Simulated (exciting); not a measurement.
# AgAu (P-6m2) in exciting: reference runs

Aim: a first look at AgAu with PBEsol, on the cell as given.

Program: exciting sodium. These are calculated values, not measurements. Logs are shortened: lines on timing, memory, paths and dates and some standing lists are left out, and cuts for length are marked.

### 1 The structure

The structure is hexagonal, space group P-6m2 (No. 187). Conventional cell: a = 2.935 Å, b = 2.935 Å, c = 4.697 Å, α = 90.00°, β = 90.00°, γ = 120.00°. Au (site symmetry -6m2) is surrounded by 6 Ag at 2.90 Å and 6 Au at 2.94 Å. Around Ag (site symmetry -6m2) lie 6 Au at 2.90 Å and 6 Ag at 2.94 Å.

The cell comes from a database or a generator and needn't be the stable form of this composition.

### 2 Single point, PBEsol

input.xml reads:

```xml
<input>
  <title>AgAu</title>
  <structure speciespath="./" tshift="false">
    <crystal scale="1">
      <basevect>5.546660995267 0.000000000000 0.000000000000</basevect>
      <basevect>-2.773330497728 4.803549328140 0.000000000000</basevect>
      <basevect>0.000000000000 0.000000000000 8.875864177872</basevect>
    </crystal>
    <species speciesfile="Au.xml" rmt="2.3">
      <atom coord="0.666666666700 0.333333333300 0.000000000000"/>
    </species>
    <species speciesfile="Ag.xml" rmt="2.3">
      <atom coord="0.000000000000 0.000000000000 0.500000000000"/>
    </species>
  </structure>
  <groundstate do="fromscratch" ngridk="10 10 6" rgkmax="9" gmaxvr="14" lmaxapw="10" lmaxmat="10" lmaxvr="8" xctype="GGA_PBE_SOL" stype="Fermi Dirac" swidth="0.00183747" nempty="18" ValenceRelativity="iora*" epsengy="1e-05" epspot="1e-05" maxscl="60" tforce="true" outputlevel="normal"/>
</input>
```

Potentials or basis: all-electron LAPW+lo, shipped species files, valence relativity iora*.

Launch:

```sh
OMP_NUM_THREADS=1 exciting_smp
```

INFO.OUT:

```text
================================================================================
EXCITING SODIUM started
[... 10 lines left out ...]

 Lattice vectors (cartesian) :
      5.5466609953      0.0000000000      0.0000000000
     -2.7733304977      4.8035493281      0.0000000000
      0.0000000000      0.0000000000      8.8758641779

 Reciprocal lattice vectors (cartesian) :
      1.1327869709      0.6540148626     -0.0000000000
      0.0000000000      1.3080297251      0.0000000000
      0.0000000000     -0.0000000000      0.7078956123

 Unit cell volume                           :     236.4855046741
 Brillouin zone volume                      :       1.0489024001

 Species :    1 (Au)
     parameters loaded from                 :    Au.xml
     name                                   :    gold
     nuclear charge                         :     -79.00000000
     electronic charge                      :      79.00000000
     atomic mass                            :  359048.05590000
     muffin-tin radius                      :       2.30000000
     # of radial points in muffin-tin       :     450

     atomic positions (lattice) :
       1 :   0.66666667  0.33333333  0.00000000

 Species :    2 (Ag)
     parameters loaded from                 :    Ag.xml
     name                                   :    silver
     nuclear charge                         :     -47.00000000
     electronic charge                      :      47.00000000
     atomic mass                            :  196631.69970000
     muffin-tin radius                      :       2.30000000
     # of radial points in muffin-tin       :     400

     atomic positions (lattice) :
       1 :   0.00000000  0.00000000  0.50000000

 Total number of atoms per unit cell        :       2

 Spin treatment                             :    spin-unpolarised

 Number of Bravais lattice symmetries       :      24
 Number of crystal symmetries               :      12

 k-point grid                               :      10   10    6
 Total number of k-points                   :      88
 k-point set is reduced with crystal symmetries

 R^MT_min * |G+k|_max (rgkmax)              :       9.00000000
 Species with R^MT_min                      :       1 (Au)
 Maximum |G+k| for APW functions            :       3.91304348
 Maximum |G| for potential and density      :      14.00000000

 G-vector grid sizes                        :      25    25    40
 Total number of G-vectors                  :   10983

 Maximum angular momentum used for
     APW functions                          :      10
     computing H and O matrix elements      :      10
     potential and density                  :       8
     inner part of muffin-tin               :       2

 Total nuclear charge                       :    -126.00000000
 Total electronic charge                    :     126.00000000
 Total core charge                          :      76.00000000
 Total valence charge                       :      50.00000000

 Number of empty states                     :      18
 Total number of valence states             :      44

 Maximum Hamiltonian size                   :     291
 Maximum number of plane-waves              :     252
 Total number of local-orbitals             :      39

 Exchange-correlation type                  :      22
     PBEsol, Phys. Rev. Lett. 100, 136406 (2008)
     Generalised gradient approximation (GGA)

 Smearing scheme                            :    Fermi-Dirac
 Smearing width                             :       0.00183747

 Using multisecant Broyden potential mixing
[... 6 lines left out ...]
* Groundstate module started                                                   *
********************************************************************************
 Output level for this task is set to normal

++++++++++++++++++++++++++++++++++++++++++++++++++++++++++++++++++++++++++++++++
[... 5 lines left out ...]
+ SCF iteration number :    1                                                  +
++++++++++++++++++++++++++++++++++++++++++++++++++++++++++++++++++++++++++++++++
 Total energy                               :    -24328.18316308
 _______________________________________________________________
 Fermi energy                               :         0.36346692
 Kinetic energy                             :     27458.64194182
 Coulomb energy                             :    -51280.26834429
 Exchange energy                            :      -498.26679794
 Correlation energy                         :        -8.28996268

 DOS at Fermi energy (states/Ha/cell)       :        31.67944005

 Electron charges :
     core                                   :        76.00000000
     core leakage                           :         0.00152295
     valence                                :        50.00000000
     interstitial                           :         4.36628669
     charge in muffin-tin spheres :
                  atom     1    Au          :        76.51527229
                  atom     2    Ag          :        45.11844102
     total charge in muffin-tins            :       121.63371331
     total charge                           :       126.00000000

++++++++++++++++++++++++++++++++++++++++++++++++++++++++++++++++++++++++++++++++
+ SCF iteration number :    2                                                  +
++++++++++++++++++++++++++++++++++++++++++++++++++++++++++++++++++++++++++++++++
 Total energy                               :    -24350.55713647
 _______________________________________________________________
 Fermi energy                               :         0.34658404
 Kinetic energy                             :     27445.20470397
 Coulomb energy                             :    -51288.74688544
 Exchange energy                            :      -498.72164254
 Correlation energy                         :        -8.29331246

 DOS at Fermi energy (states/Ha/cell)       :        26.97237649

 Electron charges :
     core                                   :        76.00000000
     core leakage                           :         0.00145925
     valence                                :        50.00000000
     interstitial                           :         4.13690530
     charge in muffin-tin spheres :
                  atom     1    Au          :        76.68956641
                  atom     2    Ag          :        45.17352829
     total charge in muffin-tins            :       121.86309470
     total charge                           :       126.00000000
[... 586 lines left out ...]
++++++++++++++++++++++++++++++++++++++++++++++++++++++++++++++++++++++++++++++++
+ SCF iteration number :   23                                                  +
++++++++++++++++++++++++++++++++++++++++++++++++++++++++++++++++++++++++++++++++
 Total energy                               :    -24357.45294268
 _______________________________________________________________
 Fermi energy                               :         0.32850812
 Kinetic energy                             :     27439.47973128
 Coulomb energy                             :    -51289.78976416
 Exchange energy                            :      -498.84853179
 Correlation energy                         :        -8.29437802

 DOS at Fermi energy (states/Ha/cell)       :        25.77084344

 Electron charges :
     core                                   :        76.00000000
     core leakage                           :         0.00143297
     valence                                :        50.00000000
     interstitial                           :         4.03107127
     charge in muffin-tin spheres :
                  atom     1    Au          :        76.74289765
                  atom     2    Ag          :        45.22603108
     total charge in muffin-tins            :       121.96892873
     total charge                           :       126.00000000

 RMS change in effective potential (target) :  0.416803E-08  ( 0.100000E-04)
 Absolute change in total energy   (target) :  0.602579E-05  ( 0.100000E-04)
 Charge distance                   (target) :  0.955995E-09  ( 0.100000E-04)
 Abs. change in max-nonIBS-force   (target) :   0.00000      ( 0.500000E-04)

++++++++++++++++++++++++++++++++++++++++++++++++++++++++++++++++++++++++++++++++
| Convergency criteria checked for the last 2 iterations                       +
| Convergence targets achieved. Performing final SCF iteration                 +
++++++++++++++++++++++++++++++++++++++++++++++++++++++++++++++++++++++++++++++++
 Total energy                               :    -24357.45294409
 _______________________________________________________________
 Fermi energy                               :         0.32850812
 Kinetic energy                             :     27439.47973085
 Coulomb energy                             :    -51289.78976510
 Exchange energy                            :      -498.84853183
 Correlation energy                         :        -8.29437802

 DOS at Fermi energy (states/Ha/cell)       :        25.77084323

 Electron charges :
     core                                   :        76.00000000
     core leakage                           :         0.00143297
     valence                                :        50.00000000
     interstitial                           :         4.03107127
     charge in muffin-tin spheres :
                  atom     1    Au          :        76.74289765
                  atom     2    Ag          :        45.22603108
     total charge in muffin-tins            :       121.96892873
     total charge                           :       126.00000000

++++++++++++++++++++++++++++++++++++++++++++++++++++++++++++++++++++++++++++++++
+ Self-consistent loop stopped                                                 +
++++++++++++++++++++++++++++++++++++++++++++++++++++++++++++++++++++++++++++++++
 STATE.OUT is written

--------------------------------------------------------------------------------
- Writing atomic positions and forces                                          -
--------------------------------------------------------------------------------

 Atomic positions (lattice) :
 atom     1  Au  :     0.66666667    0.33333333    0.00000000
 atom     2  Ag  :     0.00000000    0.00000000    0.50000000

 Total atomic forces including IBS (cartesian) :
 atom     1  Au  :     0.00000000   -0.00000000    0.00000000
 atom     2  Ag  :    -0.00000000    0.00000000    0.00000000

 Atomic force components including IBS (cartesian) :
 atom     1  Au  :     0.00000000   -0.00000000    0.00000000   HF force
                 :    -0.00000000    0.00000000    0.00000000   core correction
                 :     0.00000000    0.00000000    0.00000000   IBS correction
 atom     2  Ag  :    -0.00000000    0.00000000    0.00000000   HF force
                 :     0.00000000   -0.00000000    0.00000000   core correction
                 :     0.00000000   -0.00000000    0.00000000   IBS correction

********************************************************************************
* Groundstate module stopped                                                   *
********************************************************************************

================================================================================
| EXCITING SODIUM stopped                                                      =
================================================================================
```

Wall time 3.3 min (1 thread of AMD EPYC 7R43 (Zen 3), shared host); peak memory 0.13 GiB.

Results:

```
Free energy                                       : -662800.0675 eV
Band gap on the k mesh                            : none (metal or under the smearing width)
All electrons inside the program's atomic spheres : Au 76.74; Ag 45.23 (radii Au 2.3, Ag 2.3 bohr)
```

Caveat: the log's total energy holds no entropy term; the free energy is that total less TS from the occupations; the basis of Au and Ba changes in steps between geometries, so energy differences can be off by several meV. Spin-orbit coupling is left out, which matters for the levels of Au.
